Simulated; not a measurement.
The system is MnSe.

```
Se Mn
1.0
     0.00000    2.91000    2.91000
     2.91000    0.00000    2.91000
     2.91000    2.91000    0.00000
Se Mn
1 1
Direct
  0.75000 0.75000 0.75000
  0.00000 0.00000 0.00000
```

Base run:

- Program: an electronic-structure code
- Functional: PBE
- Potentials or basis: built-in PAW
- Cutoff: 420 eV (not typed: the program's choice for these potentials)
- k mesh: 7 × 7 × 7
- Occupations: fermi-dirac, width 0.05 eV
- Spin: collinear spin, ferromagnetic start
- Starting moments: [0.0, 4.0] μB
- Fixed moment: 4 μB

Its results: pressure -3.3 GPa; site moments Se -0.04; Mn +3.68 μB.

The run is repeated on the same cell with these changes: fixed moment from 4 μB to 5 μB; moments at the start from [0.0, 4.0] to [0.0, 5.0]. What comes out?

Pressure 3.5 GPa; site moments Se +0.11; Mn +4.26 μB.

Caveats: the total moment is fixed, so each spin has its own Fermi level; a cell with one magnetic atom can't hold antiferromagnetic order, which such compounds often take; the thresholds are loose for stress.

Run times: of two timed runs behind this (PBE single point; inputs of 2 atoms), the shorter needed 3.5 s of wall time and the longer 4.2 s, on 2 threads of AMD EPYC 7R43 (Zen 3). The hosts were shared, so the times are rough. The program was a development build.
